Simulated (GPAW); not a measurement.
# GaP (F-43m) in GPAW: notebook, part 2 of 2

GPAW 26.7.0. Earlier steps stand in the parts before.

## (4) Band structure, r4SCAN, spin-orbit coupling, no magnetisation

Contents of run.py:

```python
import numpy as np
from ase.dft.bandgap import bandgap
from ase.io import write
from ase.spacegroup import crystal
from ase.units import GPa
from gpaw import GPAW, PW
from gpaw.spinorbit import soc_eigenstates

# Ga 4a
# P 4c
atoms = crystal(['Ga', 'P'],
                basis=[[0.0, 0.0, 0.0],
                       [0.25, 0.25, 0.25]],
                spacegroup=216, setting=1,  # F-43m
                cellpar=[5.4505, 5.4505, 5.4505, 90.0, 90.0, 90.0],
                primitive_cell=True)

calc = GPAW(mode=PW(600),
            xc='MGGA_X_R4SCAN+MGGA_C_R2SCAN',
            kpts={'size': (8, 8, 8), 'gamma': True},
            occupations={'name': 'fermi-dirac', 'width': 0.05},
            nbands=11,
            convergence={'density': 1e-05, 'energy': 1e-05},
            maxiter=150,
            txt='gpaw.txt')
atoms.calc = calc
energy = atoms.get_potential_energy()
forces = atoms.get_forces()
stress = atoms.get_stress()
calc.write('gs.gpw')
write('result.traj', atoms)
print(f'Energy: {energy:.6f} eV')
print('Forces (eV/A):')
print(forces.round(4))
print('Stress (GPa):', (stress / GPa).round(3))
print('Fermi level:', round(calc.get_fermi_level(), 4), 'eV')
print(f'Gap: {bandgap(calc)[0]:.4f} eV, direct: {bandgap(calc, direct=True)[0]:.4f} eV')

path = atoms.cell.bandpath('GXWKGLUWLK,UX', npoints=80, eps=1e-4)
bs_calc = calc.fixed_density(kpts=path, symmetry='off', nbands=21,
                             convergence={'bands': 'CBM+6.0', 'eigenstates': 1e-6}, txt='bands.txt')
bs = bs_calc.band_structure()
bs.write('bs.json')
print(f'Gap on the path: {bandgap(bs_calc)[0]:.4f} eV')

soc = soc_eigenstates(bs_calc, theta=90, phi=45, ignore_xc_potential=True)
np.savetxt('soc_bands.dat', soc.eigenvalues(), fmt='%.4f')
mesh = soc_eigenstates('gs.gpw', theta=90, phi=45, ignore_xc_potential=True)
np.savetxt('soc_mesh.dat', mesh.eigenvalues(), fmt='%.4f')
print('Fermi level with spin-orbit coupling:', round(mesh.fermi_level, 4), 'eV')
```

Potentials or basis: GPAW PAW data sets (gpaw-data 1.2.1), pw.

Command:

```console
> OMP_NUM_THREADS=1 python run.py
```

gpaw.txt:

```text
__  _  _
 | _ |_)|_||  |
 |__||  | ||/\| - 26.7.0

Input parameters:
  mode=PW(ecut=600.0),
  convergence={'density': 1e-05, 'energy': 1e-05},
  kpts=MonkhorstPack(size=(8, 8, 8), gamma=True),
  maxiter=150,
  nbands=11,
  occupations=Occupations(name='fermi-dirac', width=0.05),
  xc=XC(name='MGGA_X_R4SCAN+MGGA_C_R2SCAN')

Diagonalizing LCAO Hamiltonian
Converting LCAO to pw mode

           P

       Ga

Atoms  # Å, Bohr magnetons
|   | symbol |        x |        y |        z |    initial magnetic moments |
|---|--------|----------|----------|----------|-----------------------------|
| 0 |     Ga | 0.000000 | 0.000000 | 0.000000 | ( 0.0000,  0.0000,  0.0000) |
| 1 |      P | 1.362625 | 1.362625 | 1.362625 | ( 0.0000,  0.0000,  0.0000) |

Unit cell  # Å
| periodic |        x |        y |        z |  lengths |    angles |
|----------|----------|----------|----------|----------|-----------|
|      yes | 0.000000 | 2.725250 | 2.725250 | 3.854086 | 60.000000 |
|      yes | 2.725250 | 0.000000 | 2.725250 | 3.854086 | 60.000000 |
|      yes | 2.725250 | 2.725250 | 0.000000 | 3.854086 | 60.000000 |

Number of symmetries: 24
Symmetry operations  # r_c * U_cc + t_c -> r_c
|    | kind |            matrix            |
|----|------|------------------------------|
|  0 |  E   |  1, 0, 0,  0, 1, 0,  0, 0, 1 |
|  1 |  σ   |  1, 0, 0,  0, 0, 1,  0, 1, 0 |
|  2 |  σ   |  1, 0,-1,  0, 1,-1,  0, 0,-1 |
|  3 |  C3  |  1, 0,-1,  0, 0,-1,  0, 1,-1 |
|  4 |  C3  |  1,-1, 0,  0,-1, 1,  0,-1, 0 |
|  5 |  σ   |  1,-1, 0,  0,-1, 0,  0,-1, 1 |
|  6 |  σ   |  0, 1, 0,  1, 0, 0,  0, 0, 1 |
|  7 |  C3  |  0, 1, 0,  0, 0, 1,  1, 0, 0 |
|  8 |  C2  |  0, 1,-1,  1, 0,-1,  0, 0,-1 |
|  9 |  S4  |  0, 1,-1,  0, 0,-1,  1, 0,-1 |
| 10 |  C3  |  0, 0, 1,  1, 0, 0,  0, 1, 0 |
| 11 |  σ   |  0, 0, 1,  0, 1, 0,  1, 0, 0 |
| 12 |  S4  |  0, 0,-1,  1, 0,-1,  0, 1,-1 |
| 13 |  C3  |  0, 0,-1,  0, 1,-1,  1, 0,-1 |
| 14 |  S4  |  0,-1, 1,  1,-1, 0,  0,-1, 0 |
| 15 |  C2  |  0,-1, 1,  0,-1, 0,  1,-1, 0 |
| 16 |  C3  |  0,-1, 0,  1,-1, 0,  0,-1, 1 |
| 17 |  S4  |  0,-1, 0,  0,-1, 1,  1,-1, 0 |
| 18 |  S4  | -1, 1, 0, -1, 0, 1, -1, 0, 0 |
| 19 |  C3  | -1, 1, 0, -1, 0, 0, -1, 0, 1 |
| 20 |  C3  | -1, 0, 1, -1, 1, 0, -1, 0, 0 |
| 21 |  S4  | -1, 0, 1, -1, 0, 0, -1, 1, 0 |
| 22 |  σ   | -1, 0, 0, -1, 1, 0, -1, 0, 1 |
| 23 |  C2  | -1, 0, 0, -1, 0, 1, -1, 1, 0 |

BZ-sampling:
  Number of BZ points: 512
  Number of IBZ points: 29
[... 84 lines left out ...]
    |   3s |  2.000 |     -13.968 |    0.953 |
    |   3p |  3.000 |      -5.506 |    0.953 |
    |    s |        |      13.244 |    0.953 |
    |    p |        |      21.705 |    0.953 |
    |    d |        |       0.000 |    0.953 |

    Using partial waves for P as LCAO basis

Reference energy: -62187.585188  # eV

eigensolver:
  PPCG
  Converge bands: occupied
  niter=2

density mixing:
  MSR1-Mixer
  Pratt-step length: 0.05
  Maximum mixing coefficient: 0.75
  Old densities: 10
  SVD Regularization: 0.005
  Good broyden scale: 1.0
  Trust region scale: 1.0
  Backstep threshold: 4.0
  History deletion threshold: 6.0
  Fourier metric: weight=20.0, sigma=0.015

occupation numbers:
  Fermi-Dirac:
    width: 0.0500  # eV

poisson solver:
  ecut: 4800.0  # eV

xc functional:
  name: MGGA_X_R4SCAN+MGGA_C_R2SCAN with 2 nearest neighbor stencil

convergence criteria:
- Maximum integral of absolute [dens]ity change: 1e-05 electrons / valence electron
- Maximum [total energy] change in last 3 cyles: 1e-05 eV / valence electron
- Maximum integral of absolute [eigenst]ate change: 4e-08 eV^2 / valence electron
maximum number of iterations: 150

SCF iterations
|iter     | |      energy | eigst |  dens |
|---------|-|-------------|-------|-------|
|iter:   1| |  -23.474588 | -0.25 |       |
|iter:   2| |  -22.589677 | -1.52 | -0.89 |
|iter:   3| |  -35.307002 | -0.23 | -0.88 |
|iter:   4| |  -22.607557 | +0.03 | -0.00 |
|iter:   5| |  -22.598922 | -1.89 | -1.32 |
|iter:   6| |  -22.599163 | -2.79 | -1.88 |
|iter:   7| |  -22.598459 | -3.99 | -2.26 |
|iter:   8| |  -22.598525 | -4.83 | -2.76 |
|iter:   9| |  -22.598523c| -6.21 | -3.40 |
|iter:  10| |  -22.598523c| -7.82c| -4.24 |
|iter:  11| |  -22.598523c| -8.65c| -4.76 |
|iter:  12| |  -22.598523c| -8.76c| -5.44c|

Converged in 12 steps
Energy contributions relative to reference atoms: (reference = -62187.585188)

Energy contributions:
  Kinetic:          21.472813
  Coulomb:         -18.525408
  Zero:             -0.030869
  External:          0.000000
  Xc:              -25.515059
  Entropy:          -0.000000
  Spinorbit:         0.000000
  ----------------------------
  Free energy:     -22.598523
  Extrapolated:    -22.598523

dipole moment: (-16.912493, -16.912493, -16.912493)  # |e|*Ang

Fermi level: 5.653
Eigenvalues  # (at kpt = [0.000, 0.000, 0.000])
| band index |      eig [eV] | occ [0-2] |
|------------|---------------|-----------|
|          0 |        -8.259 |     2.000 |
|          1 |         4.729 |     2.000 |
|          2 |         4.729 |     2.000 |
|          3 |         4.729 |     2.000 |
|          4 |         7.071 |     0.000 |
|          5 |         8.911 |     0.000 |
|          6 |         8.911 |     0.000 |
|          7 |         8.911 |     0.000 |
|          8 |        14.194 |     0.000 |
|          9 |        14.842 |     0.000 |
|         10 |        14.842 |     0.000 |

Gap: 1.892 eV
Transition (v -> c):
  (s=0, k=0, n=3, [0.00, 0.00, 0.00]) -> (s=0, k=12, n=4, [0.38, 0.38, 0.00])
Direct/indirect transitions are different
Direct gap: 2.342 eV
Transition at: (s=0, k=0, n=3, [0.00, 0.00, 0.00])

Forces  # eV/Ang
|       x |       y |       z |
|---------|---------|---------|
| 0.00000 | 0.00000 | 0.00000 |  # Ga   0
| 0.00000 | 0.00000 | 0.00000 |  # P    1

Stress tensor  # eV/Ang^3
|         x |         y |         z |
|-----------|-----------|-----------|
| -0.006345 | -0.000000 | -0.000000 |
| -0.000000 | -0.006345 |  0.000000 |
| -0.000000 |  0.000000 | -0.006345 |

# Writing to gs.gpw (mode='')
```

stdout:

```text
Energy: -22.598523 eV
Forces (eV/A):
[[0. 0. 0.]
 [0. 0. 0.]]
Stress (GPa): [-1.017 -1.017 -1.017  0.    -0.    -0.   ]
Fermi level: 5.6535 eV
Gap: 1.8925 eV, direct: 2.3418 eV
Gap on the path: 1.8450 eV
Fermi level with spin-orbit coupling: 5.6606 eV
```

bands.txt:

```text
Diagonalizing LCAO Hamiltonian
Converting LCAO to pw mode
convergence criteria:
- Maximum integral of absolute [eigenst]ate change: 1e-06 eV^2 / valence electron
maximum number of iterations: 150

SCF iterations
|iter     | |      energy | eigst |  dens |
|---------|-|-------------|-------|-------|
[... 84 lines left out ...]
         [0.41666667, 0.41666667, 0.66666667],
         [0.40277778, 0.40277778, 0.69444444],
         [0.38888889, 0.38888889, 0.72222222],
         [0.375     , 0.375     , 0.75      ],
         [0.625     , 0.25      , 0.625     ],
         [0.59375   , 0.1875    , 0.59375   ],
         [0.5625    , 0.125     , 0.5625    ],
         [0.53125   , 0.0625    , 0.53125   ],
         [0.5       , 0.        , 0.5       ]])),
  maxiter=150,
  nbands=21,
  occupations=Occupations(name='fermi-dirac', width=0.05),
  symmetry=Symmetry(point_group=False, time_reversal=False),
  xc=XC(name='MGGA_X_R4SCAN+MGGA_C_R2SCAN')
```

Hardware: 1 thread of AMD EPYC 9R45 (Zen 5), shared host.

What came out:

| Quantity | Value |
| --- | --- |
| Free energy | -22.5985 eV |
| Pressure | 1.0 GPa |
| Band gap on the k mesh | 1.86 eV, indirect (least direct gap 2.31 eV) |
| Band gap along the path | 1.82 eV, indirect (least direct gap 2.31 eV) |

Levels at the corners of the path, in eV from the valence-band top:
```
point  band 5  band 6  band 7  band 8  band 9  band 10  band 11  band 12
    Γ    0.00    0.00    0.00    0.00    2.31     2.31     4.04     4.04
    X   -2.83   -2.83   -2.81   -2.81    1.87     1.87     2.06     2.06
    W   -3.77   -3.74   -3.58   -3.53    5.03     5.03     5.28     5.31
    K   -4.12   -4.10   -2.38   -2.37    2.44     2.44     5.17     5.17
    Γ    0.00    0.00    0.00    0.00    2.31     2.31     4.04     4.04
    L   -1.23   -1.23   -1.16   -1.16    2.00     2.00     4.98     4.98
    U   -4.12   -4.10   -2.38   -2.37    2.44     2.44     5.17     5.17
    W   -3.77   -3.74   -3.58   -3.53    5.03     5.03     5.28     5.31
    L   -1.23   -1.23   -1.16   -1.16    2.00     2.00     4.98     4.98
    K   -4.12   -4.10   -2.38   -2.37    2.44     2.44     5.17     5.17
    U   -4.12   -4.10   -2.38   -2.37    2.44     2.44     5.17     5.17
    X   -2.83   -2.83   -2.81   -2.81    1.87     1.87     2.06     2.06
```

Caveat: the data sets keep Ga 3d, Li 1s and Be 1s frozen, and some such compounds lay over 1.5 % in volume off other programs; spin-orbit coupling was added after a scalar SCF, so levels and gaps hold it while energy, forces, pressure and moments don't; this program's spin-orbit splittings come out too wide for heavy elements; the PAW data sets were made with another functional, which shifts forces and pressure a little.

## (5) Band structure, optPBE-vdW, spin-orbit coupling, no magnetisation

Contents of run.py:

```python
import numpy as np
from ase.dft.bandgap import bandgap
from ase.io import read, write
from gpaw import GPAW, PW
from gpaw.spinorbit import soc_eigenstates

atoms = read('GaP.xyz')

calc = GPAW(mode=PW(600),
            xc={'name': 'optPBE-vdW', 'backend': 'libvdwxc'},
            kpts={'size': (8, 8, 8), 'gamma': True},
            occupations={'name': 'fermi-dirac', 'width': 0.05},
            nbands=11,
            convergence={'density': 1e-05, 'energy': 1e-05},
            maxiter=150,
            txt='gpaw.txt')
atoms.calc = calc
energy = atoms.get_potential_energy()
forces = atoms.get_forces()
calc.write('gs.gpw')
write('result.traj', atoms)
print(f'Energy: {energy:.6f} eV')
print('Forces (eV/A):')
print(forces.round(4))
print('Fermi level:', round(calc.get_fermi_level(), 4), 'eV')
print(f'Gap: {bandgap(calc)[0]:.4f} eV, direct: {bandgap(calc, direct=True)[0]:.4f} eV')

path = atoms.cell.bandpath('GXWKGLUWLK,UX', npoints=60, eps=1e-4)
bs_calc = calc.fixed_density(kpts=path, symmetry='off', nbands=21,
                             convergence={'bands': 'CBM+6.0', 'eigenstates': 1e-6}, txt='bands.txt')
bs = bs_calc.band_structure()
bs.write('bs.json')
print(f'Gap on the path: {bandgap(bs_calc)[0]:.4f} eV')

soc = soc_eigenstates(bs_calc, theta=90, phi=0)
np.savetxt('soc_bands.dat', soc.eigenvalues(), fmt='%.4f')
mesh = soc_eigenstates('gs.gpw', theta=90, phi=0)
np.savetxt('soc_mesh.dat', mesh.eigenvalues(), fmt='%.4f')
print('Fermi level with spin-orbit coupling:', round(mesh.fermi_level, 4), 'eV')
```

Contents of GaP.xyz:

```xyz
2
Lattice="0.0000000000 2.7252500000 2.7252500000 2.7252500000 0.0000000000 2.7252500000 2.7252500000 2.7252500000 0.0000000000" Properties=species:S:1:pos:R:3 pbc="T T T"
Ga     0.0000000000      0.0000000000      0.0000000000
P      4.0878750000      4.0878750000      4.0878750000
```

Command:

```console
> OMP_NUM_THREADS=1 python run.py
```

The run converged. Its results:

| Property | Result |
| --- | --- |
| Free energy | -32.5144 eV |
| Band gap on the k mesh | 1.70 eV, indirect (least direct gap 1.90 eV) |
| Band gap along the path | 1.65 eV, indirect (least direct gap 1.90 eV) |

Levels at the corners of the path, in eV from the valence-band top:
```csv
point,band 5,band 6,band 7,band 8,band 9,band 10,band 11,band 12
Γ,0.00,0.00,0.00,0.00,1.90,1.90,3.82,3.82
X,-2.68,-2.68,-2.66,-2.66,1.71,1.71,1.88,1.88
W,-3.59,-3.57,-3.41,-3.36,4.75,4.75,4.89,4.92
K,-3.93,-3.91,-2.25,-2.25,2.24,2.25,4.85,4.85
Γ,0.00,0.00,0.00,0.00,1.90,1.90,3.82,3.82
L,-1.17,-1.17,-1.09,-1.09,1.74,1.74,4.73,4.73
U,-3.93,-3.91,-2.25,-2.25,2.24,2.25,4.85,4.85
W,-3.59,-3.57,-3.41,-3.36,4.75,4.75,4.89,4.92
L,-1.17,-1.17,-1.09,-1.09,1.74,1.74,4.73,4.73
K,-3.93,-3.91,-2.25,-2.25,2.24,2.25,4.85,4.85
U,-3.93,-3.91,-2.25,-2.25,2.24,2.25,4.85,4.85
X,-2.68,-2.68,-2.66,-2.66,1.71,1.71,1.88,1.88
```

Caveat: spin-orbit coupling was added after a scalar SCF, so levels and gaps hold it while energy, forces, pressure and moments don't; this program's spin-orbit splittings come out too wide for heavy elements; the PAW data sets were made with another functional, which shifts forces and pressure a little.

## (6) Equation of state, PBE

Contents of run.py:

```python
from ase.eos import EquationOfState
from ase.io import Trajectory, read
from ase.units import GPa
from gpaw import GPAW, PW, setup_paths

setup_paths.insert(0, '.')

atoms = read('POSCAR')

traj = Trajectory('eos.traj', 'w')
volumes, energies = [], []
for x in [0.94, 0.96, 0.98, 1.0, 1.02, 1.04, 1.06]:
    a = atoms.copy()
    a.set_cell(atoms.cell * x**(1 / 3), scale_atoms=True)
    calc = GPAW(mode=PW(600),
                xc='PBE',
                kpts={'size': (8, 8, 8), 'gamma': True},
                occupations={'name': 'fermi-dirac', 'width': 0.05},
                setups={'Ga': 'jth', 'P': 'jth'},
                nbands=-7,
                convergence={'density': 1e-05, 'energy': 1e-05},
                maxiter=150,
                txt=f'eos-{x:.2f}.txt')
    a.calc = calc
    energies.append(a.get_potential_energy(force_consistent=True))
    volumes.append(a.get_volume())
    p = -a.get_stress()[:3].mean() / GPa
    calc.write(f'eos-{x:.2f}.gpw')
    traj.write(a)
    print(f'{x:.2f} {volumes[-1]:10.4f} A^3 {energies[-1]:14.6f} eV {p:9.3f} GPa', flush=True)

v0, e0, B = EquationOfState(volumes, energies, eos='birchmurnaghan').fit()
print(f'V0 = {v0:.4f} A^3, E0 = {e0:.6f} eV, B0 = {B / GPa:.2f} GPa')
```

Contents of POSCAR:

```
GaP
1.0
    0.0000000000      2.7252500000      2.7252500000
    2.7252500000      0.0000000000      2.7252500000
    2.7252500000      2.7252500000      0.0000000000
Ga P
1 1
Direct
    0.0000000000      0.0000000000      0.0000000000
    0.7500000000      0.7500000000      0.7500000000
```

Potentials or basis: JTH PAW 2.0, PBE, pw.

Command:

```console
> OMP_NUM_THREADS=1 python run.py
```

The log of the run:

```text
__  _  _
 | _ |_)|_||  |
 |__||  | ||/\| - 26.7.0

Input parameters:
  mode=PW(ecut=600.0),
  convergence={'density': 1e-05, 'energy': 1e-05},
  kpts=MonkhorstPack(size=(8, 8, 8), gamma=True),
  maxiter=150,
  nbands=-7,
  occupations=Occupations(name='fermi-dirac', width=0.05),
  setups={'Ga': 'jth', 'P': 'jth'},
  xc=XC(name='PBE')

Diagonalizing LCAO Hamiltonian
Converting LCAO to pw mode

                    P

       Ga

Atoms  # Å, Bohr magnetons
|   | symbol |        x |        y |        z |    initial magnetic moments |
|---|--------|----------|----------|----------|-----------------------------|
| 0 |     Ga | 0.000000 | 0.000000 | 0.000000 | ( 0.0000,  0.0000,  0.0000) |
| 1 |      P | 4.004426 | 4.004426 | 4.004426 | ( 0.0000,  0.0000,  0.0000) |

Unit cell  # Å
| periodic |        x |        y |        z |  lengths |    angles |
|----------|----------|----------|----------|----------|-----------|
|      yes | 0.000000 | 2.669617 | 2.669617 | 3.775409 | 60.000000 |
|      yes | 2.669617 | 0.000000 | 2.669617 | 3.775409 | 60.000000 |
[... 173 lines left out ...]

Converged in 9 steps
Energy contributions relative to reference atoms: (reference = -62200.874465)

Energy contributions:
  Kinetic:          15.498002
  Coulomb:         -12.674403
  Zero:             -0.037637
  External:          0.000000
  Xc:              -11.868976
  Entropy:          -0.000000
  Spinorbit:         0.000000
  ----------------------------
  Free energy:      -9.083015
  Extrapolated:     -9.083015

dipole moment: (-9.929041, -9.929041, -9.929041)  # |e|*Ang

Fermi level: 6.067
Eigenvalues  # (at kpt = [0.000, 0.000, 0.000])
| band index |      eig [eV] | occ [0-2] |
|------------|---------------|-----------|
|          0 |        -9.336 |     2.000 |
|          1 |        -9.336 |     2.000 |
|          2 |        -9.336 |     2.000 |
|          3 |        -9.221 |     2.000 |
|          4 |        -9.221 |     2.000 |
|          5 |        -7.650 |     2.000 |
[... 8 lines left out ...]
|         14 |        15.145 |     0.000 |
|         15 |        15.145 |     0.000 |

Gap: 1.525 eV
Transition (v -> c):
  (s=0, k=0, n=8, [0.00, 0.00, 0.00]) -> (s=0, k=24, n=9, [0.50, 0.50, 0.00])
Direct/indirect transitions are different
Direct gap: 2.342 eV
Transition at: (s=0, k=0, n=8, [0.00, 0.00, 0.00])

Stress tensor  # eV/Ang^3
|         x |         y |         z |
|-----------|-----------|-----------|
| -0.053815 | -0.000000 | -0.000000 |
| -0.000000 | -0.053815 |  0.000000 |
| -0.000000 |  0.000000 | -0.053815 |

# Writing to eos-0.94.gpw (mode='')
```

Hardware: 1 thread of AMD EPYC 7R43 (Zen 3), shared host.

What came out:

| Property | Result |
| --- | --- |
| Equilibrium volume | 20.85 Å³/atom |
| Bulk modulus | 77 GPa |
| Pressure derivative of the bulk modulus | 4.6 |

Energy against volume, from the lowest point:
```tsv
volume (Å³/atom)	energy (meV/atom)
19.026	45.03
19.431	26.07
19.836	12.64
20.240	4.10
20.645	0.10
21.050	0.00
21.455	3.51
```

Caveat: the program truncates these outside data sets. PBE usually gives volumes a little too large and moduli too small.

## (7) The runs side by side

| task | level | potentials or basis | spin | eigensolver | band path | band points | spin axis theta (degrees) | spin axis phi (degrees) | gap on the mesh (eV) |
| --- | --- | --- | --- | --- | --- | --- | --- | --- | --- |
| equation of state | BLYP+D3 | PAW data sets generated in the run's folder for this functional, pw | off | davidson | - | - | - | - | - |
| equation of state | SCAN+D3 | GPAW PAW data sets (gpaw-data 1.2.1), pw | off | - | - | - | - | - | - |
| band structure | r4SCAN | GPAW PAW data sets (gpaw-data 1.2.1), pw | SOC, no magnetisation | - | GXWKGLUWLK,UX | 80 | 90 | 45 | 1.86 |
| band structure | optPBE-vdW | GPAW PAW data sets (gpaw-data 1.2.1), pw | SOC, no magnetisation | - | GXWKGLUWLK,UX | 60 | 90 | 0 | 1.70 |
| equation of state | PBE | JTH PAW 2.0, PBE, pw | off | - | - | - | - | - | - |

Alike in all rows: cell as given; k mesh 8 × 8 × 8; cutoff (eV) 600; smearing fermi-dirac 0.05 eV.

Caveats: the data sets keep Ga 3d, Li 1s and Be 1s frozen, and some such compounds lay over 1.5 % in volume off other programs (some runs); the PAW data sets were made with another functional, which shifts forces and pressure a little (some runs); spin-orbit coupling was added after a scalar SCF, so levels and gaps hold it while energy, forces, pressure and moments don't (some runs); this program's spin-orbit splittings come out too wide for heavy elements (some runs); the minimum lies near or beyond the end of the volumes run (some runs); the program truncates these outside data sets (some runs).

Total energies depend on the potentials used, so only differences within one code and one set of settings carry meaning.

## (8) Comparison with measurements

Step 4. Measured gap of GaP: 2.34 eV (indirect; 10 K; quoted in “Stacking defects in GaP nanowires: Electronic structure and optical properties”, 2018, arxiv:1810.01194). This calculation gives 1.82 eV (-0.52 eV). The value is that of r4SCAN, without temperature or zero-point motion.

Step 5. Measured gap of GaP: 2.34 eV (indirect; 10 K; quoted in “Stacking defects in GaP nanowires: Electronic structure and optical properties”, 2018, arxiv:1810.01194). This calculation gives 1.65 eV (-0.69 eV). The value is that of optPBE-vdW, without temperature or zero-point motion.

Step 6. A measured bulk modulus of GaP is 87.5 GPa (“Phosphorous dimerization in GaP at high pressure”, 2017, arxiv:1709.06667); the calculated 77 GPa misses it by -12.3 %. The fit is for a static lattice scaled at fixed shape and fixed fractional positions.
